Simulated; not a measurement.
**MoC: how settings move the results**

The task, for MoC: test the plane-wave cutoff.

Program: an electronic-structure code. Level of theory: DFT PBE, scalar-relativistic, plane waves, PAW. These are calculated values, not measurements.

1 further run of the same task is left out (set aside as unsound or not needed).

**1. Starting point**

The structure is hexagonal, space group P-6m2 (No. 187). Conventional cell: a = 2.912 Å, b = 2.912 Å, c = 2.820 Å, α = 90.00°, β = 90.00°, γ = 120.00°. Around Mo (site symmetry -6m2) lie 6 C at 2.19 Å. C (site symmetry -6m2) has 6 Mo at 2.19 Å as nearest neighbours.

Coordinates:

```cif
data_structure
_symmetry_space_group_name_H-M 'P-6m2'
_symmetry_Int_Tables_number 187
_cell_length_a 2.9120
_cell_length_b 2.9120
_cell_length_c 2.8204
_cell_angle_alpha 90.000
_cell_angle_beta 90.000
_cell_angle_gamma 120.000
_cell_volume 20.71
loop_
_atom_site_label
_atom_site_type_symbol
_atom_site_symmetry_multiplicity
_atom_site_Wyckoff_symbol
_atom_site_fract_x
_atom_site_fract_y
_atom_site_fract_z
_atom_site_occupancy
Mo1 Mo 1 a 0.00000 0.00000 0.00000 1
C1 C 1 d 0.33333 0.66667 0.50000 1
```

The structure comes from the Materials Project (structure only); it is used as listed.

**2. The base run, which the others are set against**

Contents of input.yaml:

```yaml
crystal:
  lattice:
    - [2.9119914325, 0.0, 0.0]
    - [-1.4559957163, 2.5218585562, 0.0]
    - [0.0, 0.0, 2.82037804]
  atoms:
    - { symbol: Mo, position: [0.0, 0.0, 0.0] }
    - { symbol: C, position: [0.33333333, 0.66666667, 0.5] }
basis:
  ecutwfc: 420
kpoints:
  mp_grid: { grid: [18, 18, 14] }
hamiltonian:
  xc: pbe
scf:
  occupations: { method: gaussian, width: 0.1 }
output:
  forces: true
  stress: true
  eigenvalues: true
  populations: true
```

Its results, from an earlier run: -2603.6064 eV/atom at zero smearing, pressure 1.53 GPa, largest force 0.000 eV/Å, no gap on the mesh, in 6 SCF cycles and 4 s.

**3. Plane-wave cutoff: 200 eV**

input.yaml, as its differences from that of step 2:

```diff
@@ -7,5 +7,5 @@
     - { symbol: Mo, position: [0.0, 0.0, 0.0] }
-    - { symbol: C, position: [0.33333333, 0.66666667, 0.5] }
+    - { symbol: C, position: [0.3333333333, 0.6666666667, 0.5] }
 basis:
-  ecutwfc: 420
+  ecutwfc: 200
 kpoints:
@@ -20,2 +20 @@
   eigenvalues: true
-  populations: true
```

Output, cut to the lines that bear on the results:

```text
Warning: basis.ecutwfc = 200 eV is below the records' recommended 420 eV, and the density's cutoff is lower with it unless basis.ecutrho_ratio is high enough to keep the records' density cutoff: compare with a run at a higher cutoff
Warning: RAYON_NUM_THREADS=2 ignored (pool sized by the plan → 2); use --threads N
[...]
Pseudopotentials: kind: paw
Pseudopotential: Mo, paw, valence charge 14, recommended cutoff 420 eV (normal), Mo.paw
Pseudopotential: C, paw, valence charge 4, recommended cutoff 420 eV (normal), C.paw
Functional definition: PBE
[...]
Crystal: 2 atoms, lattice volume = 20.712 Å³
Basis set: ecut = 200 eV, 145 PW (Γ), exchange–correlation on 30×30×30 points (8 copies of the dense FFT grid, shifted against one another)
Bands: 13, of which v1, the nominal top of the filled ones, is band 9 counted from 1 (8 counted from 0)
Symmetry: 12 space group operations
Space group: P-6m2 (ITA 187), of the structure as read, at distance tolerance 2.7e-5 Å
k-points: 296 of 4536 (time reversal used)
[...]
SCF iter   1: F=—  HF=-5202.538206 eV  |F-HF|=—  |Δ(HF+E_count)|=         —  Δρ=6.95e-2  dr2=4.24e-1  ethr=1.77e-3  ⟨swp⟩=4.9  Hψ=19108  notcnv=0
[...]
SCF iter   6: F=-5202.368751 eV  HF=-5202.368751 eV  |F-HF|=9.75e-9  |Δ(HF+E_count)|=   1.27e-7  Δρ=9.49e-6  dr2=1.66e-8  ethr=5.56e-10  ⟨swp⟩=4.6  Hψ=14163  notcnv=0
[...]
SCF converged after 6 iterations
Free energy (F): -5202.368751 eV
[...]
E sigma→0 (E₀):  -5202.367480 eV
Entropy (-TS):   -0.002544 eV (-1.272 meV/atom)
Fermi energy:    19.347019 eV
[...]
--- Forces (eV/Å), atoms counted from 1 ---
  atom   1  Mo    -0.00000000    -0.00000000     0.00000000
  atom   2  C     -0.00000000    -0.00000000     0.00000000
[...]
--- Stress (GPa, compression-positive) ---
       -1.739209       0.000000       0.000000
        0.000000      -1.739209       0.000000
        0.000000       0.000000      -9.281741
  P = ⅓ Tr σ = -4.2534 GPa (-42.534 kbar)
--- Band table (eV; the first three rows and the last of 296) ---
  k-point 0: bands = ["-42.9016", "-16.2465", "-16.1232", "-16.1232", "5.8358", "15.2124", "16.1045", "16.1045", "19.7481", "21.4656", "21.4656", "24.6565", "24.6565"]
[...]
```

It took 1.4 s on 2 threads of an Arm CPU, shared host; peak memory 0.3 GiB.

Result: -2601.1837 eV/atom at zero smearing, pressure -4.25 GPa and no gap on the mesh. The log warns that the cutoff lies under the recommended one.

**4. Plane-wave cutoff: 250 eV**

input.yaml, as its differences from that of step 3:

```diff
@@ -9,3 +9,3 @@
 basis:
-  ecutwfc: 200
+  ecutwfc: 250
 kpoints:
```

Output, cut to the lines that bear on the results:

```text
Warning: basis.ecutwfc = 250 eV is below the records' recommended 420 eV, and the density's cutoff is lower with it unless basis.ecutrho_ratio is high enough to keep the records' density cutoff: compare with a run at a higher cutoff
Warning: RAYON_NUM_THREADS=2 ignored (pool sized by the plan → 2); use --threads N
[...]
Pseudopotentials: kind: paw
Pseudopotential: Mo, paw, valence charge 14, recommended cutoff 420 eV (normal), Mo.paw
Pseudopotential: C, paw, valence charge 4, recommended cutoff 420 eV (normal), C.paw
Functional definition: PBE
[...]
Crystal: 2 atoms, lattice volume = 20.712 Å³
Basis set: ecut = 250 eV, 199 PW (Γ), exchange–correlation on 32×32×30 points (8 copies of the dense FFT grid, shifted against one another)
Bands: 13, of which v1, the nominal top of the filled ones, is band 9 counted from 1 (8 counted from 0)
Symmetry: 12 space group operations
Space group: P-6m2 (ITA 187), of the structure as read, at distance tolerance 2.7e-5 Å
k-points: 296 of 4536 (time reversal used)
[...]
SCF iter   1: F=—  HF=-5206.182664 eV  |F-HF|=—  |Δ(HF+E_count)|=         —  Δρ=2.62e-2  dr2=5.18e-2  ethr=1.77e-3  ⟨swp⟩=5.0  Hψ=18482  notcnv=0
[...]
SCF iter   6: F=-5206.179855 eV  HF=-5206.179855 eV  |F-HF|=8.39e-10  |Δ(HF+E_count)|=   7.01e-9  Δρ=5.39e-6  dr2=3.41e-9  ethr=4.17e-10  ⟨swp⟩=2.1  Hψ=13357  notcnv=0
[...]
SCF converged after 6 iterations
Free energy (F): -5206.179855 eV
[...]
E sigma→0 (E₀):  -5206.178582 eV
Entropy (-TS):   -0.002545 eV (-1.273 meV/atom)
Fermi energy:    19.218307 eV
[...]
--- Forces (eV/Å), atoms counted from 1 ---
  atom   1  Mo    -0.00000000    -0.00000000     0.00000000
  atom   2  C     -0.00000000    -0.00000000     0.00000000
[...]
--- Stress (GPa, compression-positive) ---
        0.014823       0.000000       0.000000
        0.000000       0.014823       0.000000
        0.000000       0.000000       1.077008
  P = ⅓ Tr σ = 0.3689 GPa (3.689 kbar)
--- Band table (eV; the first three rows and the last of 296) ---
  k-point 0: bands = ["-42.1041", "-15.7534", "-15.6824", "-15.6824", "5.8922", "15.2380", "15.9928", "15.9928", "19.7563", "21.5280", "21.5280", "24.5612", "24.5612"]
[...]
```

It took 1.7 s on 2 threads of an Arm CPU, shared host; peak memory 0.32 GiB.

Result: -2603.0893 eV/atom at zero smearing, pressure 0.37 GPa and no gap on the mesh. The log warns that the cutoff lies under the recommended one.

**5. Plane-wave cutoff: 300 eV**

input.yaml, as its differences from that of step 4:

```diff
@@ -9,3 +9,3 @@
 basis:
-  ecutwfc: 250
+  ecutwfc: 300
 kpoints:
```

Output, cut to the lines that bear on the results:

```text
Warning: basis.ecutwfc = 300 eV is below the records' recommended 420 eV, and the density's cutoff is lower with it unless basis.ecutrho_ratio is high enough to keep the records' density cutoff: compare with a run at a higher cutoff
Warning: RAYON_NUM_THREADS=2 ignored (pool sized by the plan → 2); use --threads N
[...]
Pseudopotentials: kind: paw
Pseudopotential: Mo, paw, valence charge 14, recommended cutoff 420 eV (normal), Mo.paw
Pseudopotential: C, paw, valence charge 4, recommended cutoff 420 eV (normal), C.paw
Functional definition: PBE
[...]
Crystal: 2 atoms, lattice volume = 20.712 Å³
Basis set: ecut = 300 eV, 229 PW (Γ), exchange–correlation on 36×36×32 points (8 copies of the dense FFT grid, shifted against one another)
Bands: 13, of which v1, the nominal top of the filled ones, is band 9 counted from 1 (8 counted from 0)
Symmetry: 12 space group operations
Space group: P-6m2 (ITA 187), of the structure as read, at distance tolerance 2.7e-5 Å
k-points: 296 of 4536 (time reversal used)
[...]
SCF iter   1: F=—  HF=-5207.012974 eV  |F-HF|=—  |Δ(HF+E_count)|=         —  Δρ=1.25e-2  dr2=1.15e-2  ethr=1.77e-3  ⟨swp⟩=5.0  Hψ=18470  notcnv=0
[...]
SCF iter   6: F=-5207.017411 eV  HF=-5207.017411 eV  |F-HF|=4.50e-9  |Δ(HF+E_count)|=  4.07e-10  Δρ=6.57e-6  dr2=7.52e-9  ethr=5.56e-10  ⟨swp⟩=4.6  Hψ=13854  notcnv=0
[...]
SCF converged after 6 iterations
Free energy (F): -5207.017411 eV
[...]
E sigma→0 (E₀):  -5207.016098 eV
Entropy (-TS):   -0.002625 eV (-1.313 meV/atom)
Fermi energy:    19.191165 eV
[...]
--- Forces (eV/Å), atoms counted from 1 ---
  atom   1  Mo    -0.00000000    -0.00000000     0.00000000
  atom   2  C     -0.00000000    -0.00000000     0.00000000
[...]
--- Stress (GPa, compression-positive) ---
        2.276425       0.000000       0.000000
        0.000000       2.276425       0.000000
        0.000000       0.000000       2.878219
  P = ⅓ Tr σ = 2.4770 GPa (24.770 kbar)
--- Band table (eV; the first three rows and the last of 296) ---
  k-point 0: bands = ["-41.9188", "-15.6485", "-15.5666", "-15.5666", "5.9368", "15.2415", "16.0023", "16.0023", "19.7199", "21.5342", "21.5342", "24.5813", "24.5813"]
[...]
```

Wall time 1.9 s (2 threads of an Arm CPU, shared host); peak memory 0.34 GiB.

Read-out: -2603.5080 eV/atom at zero smearing, pressure 2.48 GPa and no gap on the mesh. The log warns that the cutoff lies under the recommended one.

**6. Plane-wave cutoff set to 350 eV**

input.yaml, as its differences from that of step 5:

```diff
@@ -9,3 +9,3 @@
 basis:
-  ecutwfc: 300
+  ecutwfc: 350
 kpoints:
```

Output, cut to the lines that bear on the results:

```text
Warning: basis.ecutwfc = 350 eV is below the records' recommended 420 eV, and the density's cutoff is lower with it unless basis.ecutrho_ratio is high enough to keep the records' density cutoff: compare with a run at a higher cutoff
Warning: RAYON_NUM_THREADS=2 ignored (pool sized by the plan → 2); use --threads N
[...]
Pseudopotentials: kind: paw
Pseudopotential: Mo, paw, valence charge 14, recommended cutoff 420 eV (normal), Mo.paw
Pseudopotential: C, paw, valence charge 4, recommended cutoff 420 eV (normal), C.paw
Functional definition: PBE
[...]
Crystal: 2 atoms, lattice volume = 20.712 Å³
Basis set: ecut = 350 eV, 315 PW (Γ), exchange–correlation on 36×36×36 points (8 copies of the dense FFT grid, shifted against one another)
Bands: 13, of which v1, the nominal top of the filled ones, is band 9 counted from 1 (8 counted from 0)
Symmetry: 12 space group operations
Space group: P-6m2 (ITA 187), of the structure as read, at distance tolerance 2.7e-5 Å
k-points: 296 of 4536 (time reversal used)
[...]
SCF iter   1: F=—  HF=-5207.179420 eV  |F-HF|=—  |Δ(HF+E_count)|=         —  Δρ=1.00e-2  dr2=6.31e-3  ethr=1.77e-3  ⟨swp⟩=5.1  Hψ=18979  notcnv=0
[...]
SCF iter   6: F=-5207.183233 eV  HF=-5207.183233 eV  |F-HF|=5.61e-9  |Δ(HF+E_count)|=   1.88e-8  Δρ=7.80e-6  dr2=9.01e-9  ethr=5.56e-10  ⟨swp⟩=4.3  Hψ=12631  notcnv=0
[...]
SCF converged after 6 iterations
Free energy (F): -5207.183233 eV
[...]
E sigma→0 (E₀):  -5207.181921 eV
Entropy (-TS):   -0.002624 eV (-1.312 meV/atom)
Fermi energy:    19.179950 eV
[...]
--- Forces (eV/Å), atoms counted from 1 ---
  atom   1  Mo    -0.00000000    -0.00000000     0.00000000
  atom   2  C     -0.00000000    -0.00000000     0.00000000
[...]
--- Stress (GPa, compression-positive) ---
        1.716201       0.000000       0.000000
        0.000000       1.716201       0.000000
        0.000000       0.000000       1.915061
  P = ⅓ Tr σ = 1.7825 GPa (17.825 kbar)
--- Band table (eV; the first three rows and the last of 296) ---
  k-point 0: bands = ["-41.8859", "-15.6321", "-15.5534", "-15.5534", "5.9508", "15.2293", "15.9849", "15.9849", "19.6948", "21.5318", "21.5318", "24.5336", "24.5336"]
[...]
```

Run time: 2.3 s. Hardware: 2 threads of an Arm CPU, shared host; peak memory 0.35 GiB.

Read-out: -2603.5910 eV/atom at zero smearing, pressure 1.78 GPa and no gap on the mesh. The log warns that the cutoff lies under the recommended one.

**7. Plane-wave cutoff set to 500 eV**

input.yaml, as its differences from that of step 6:

```diff
@@ -9,3 +9,3 @@
 basis:
-  ecutwfc: 350
+  ecutwfc: 500
 kpoints:
```

Output, cut to the lines that bear on the results:

```text
Warning: RAYON_NUM_THREADS=2 ignored (pool sized by the plan → 2); use --threads N
[...]
Pseudopotentials: kind: paw
Pseudopotential: Mo, paw, valence charge 14, recommended cutoff 420 eV (normal), Mo.paw
Pseudopotential: C, paw, valence charge 4, recommended cutoff 420 eV (normal), C.paw
Functional definition: PBE
[...]
Crystal: 2 atoms, lattice volume = 20.712 Å³
Basis set: ecut = 500 eV, 539 PW (Γ), exchange–correlation on 48×48×48 points (8 copies of the dense FFT grid, shifted against one another)
Bands: 13, of which v1, the nominal top of the filled ones, is band 9 counted from 1 (8 counted from 0)
Symmetry: 12 space group operations
Space group: P-6m2 (ITA 187), of the structure as read, at distance tolerance 2.7e-5 Å
k-points: 296 of 4536 (time reversal used)
[...]
SCF iter   1: F=—  HF=-5207.214320 eV  |F-HF|=—  |Δ(HF+E_count)|=         —  Δρ=9.60e-3  dr2=5.24e-3  ethr=1.77e-3  ⟨swp⟩=5.3  Hψ=19944  notcnv=0
[...]
SCF iter   6: F=-5207.217844 eV  HF=-5207.217844 eV  |F-HF|=3.56e-9  |Δ(HF+E_count)|=   1.18e-8  Δρ=7.97e-6  dr2=7.00e-9  ethr=5.56e-10  ⟨swp⟩=4.4  Hψ=13224  notcnv=0
[...]
SCF converged after 6 iterations
Free energy (F): -5207.217844 eV
[...]
E sigma→0 (E₀):  -5207.216531 eV
Entropy (-TS):   -0.002626 eV (-1.313 meV/atom)
Fermi energy:    19.177323 eV
[...]
--- Forces (eV/Å), atoms counted from 1 ---
  atom   1  Mo    -0.00000000    -0.00000000     0.00000000
  atom   2  C     -0.00000000    -0.00000000     0.00000000
[...]
--- Stress (GPa, compression-positive) ---
        1.473444       0.000000       0.000000
        0.000000       1.473444       0.000000
        0.000000       0.000000       1.582122
  P = ⅓ Tr σ = 1.5097 GPa (15.097 kbar)
--- Band table (eV; the first three rows and the last of 296) ---
  k-point 0: bands = ["-41.8897", "-15.6341", "-15.5559", "-15.5559", "5.9561", "15.2281", "15.9838", "15.9838", "19.6903", "21.5298", "21.5298", "24.5268", "24.5268"]
[...]
```

Run time: 3.5 s. Hardware: 2 threads of an Arm CPU, shared host; peak memory 0.39 GiB.

This run gives -2603.6083 eV/atom at zero smearing, pressure 1.51 GPa and no gap on the mesh.

**8. Plane-wave cutoff set to 600 eV**

input.yaml, as its differences from that of step 7:

```diff
@@ -9,3 +9,3 @@
 basis:
-  ecutwfc: 500
+  ecutwfc: 600
 kpoints:
```

Output, cut to the lines that bear on the results:

```text
[...]
SCF converged after 6 iterations
Free energy (F): -5207.218343 eV
[...]
E sigma→0 (E₀):  -5207.217030 eV
Entropy (-TS):   -0.002626 eV (-1.313 meV/atom)
Fermi energy:    19.177283 eV
[...]
--- Forces (eV/Å), atoms counted from 1 ---
  atom   1  Mo    -0.00000000    -0.00000000     0.00000000
  atom   2  C     -0.00000000    -0.00000000     0.00000000
[...]
--- Stress (GPa, compression-positive) ---
        1.463503       0.000000       0.000000
        0.000000       1.463503       0.000000
        0.000000       0.000000       1.571157
  P = ⅓ Tr σ = 1.4994 GPa (14.994 kbar)
--- Band table (eV; the first three rows and the last of 296) ---
  k-point 0: bands = ["-41.8899", "-15.6341", "-15.5559", "-15.5559", "5.9560", "15.2280", "15.9838", "15.9838", "19.6902", "21.5298", "21.5298", "24.5267", "24.5267"]
[...]
```

Run time: 4.5 s. Hardware: 2 threads of an Arm CPU, shared host; peak memory 0.43 GiB.

This run gives -2603.6085 eV/atom at zero smearing, pressure 1.50 GPa and no gap on the mesh.

**9. The sweep of the plane-wave cutoff side by side**

Energies are per atom, extrapolated to zero smearing, and count from the run at 600 eV. Pressure is positive in compression and holds a correction for the finite cutoff (Pulay stress).

| cutoff (eV) | ΔE (meV/atom) | pressure (GPa) | plane waves at Γ | SCF cycles | CPU time |
| --- | --- | --- | --- | --- | --- |
| 200 | 2425 | -4.25 | 145 | 6 | 2.7 s |
| 250 | 519 | 0.37 | 199 | 6 | 3.2 s |
| 300 | 100 | 2.48 | 229 | 6 | 3.7 s |
| 350 | 17.6 | 1.78 | 315 | 6 | 4.4 s |
| 420 | 2.07 | 1.53 | 405 | 6 | 8 s |
| 500 | 0.25 | 1.51 | 539 | 6 | 6.8 s |
| 600 | 0.00 | 1.50 | 677 | 6 | 8.8 s |

The times were taken beside other jobs on the same host; read them as orders of magnitude.

**10. Outcome**

| quantity | value |
| --- | --- |
| plane-wave cutoff: within 10 and 1 meV/atom of 600 eV from | 420 eV; 500 eV |

**Reading.** In the sweep of the plane-wave cutoff, 500 eV already comes within 1 meV/atom of the reference, and so do all later runs, at about 0.77 of the reference's time. That is measured against the best run here, which may itself be short of the limit. Much of this error cancels in differences between similar cells. The pressure is off by up to 5.8 GPa. In some runs cutoff or mesh lie under the advised values, so their numbers carry a basis error.
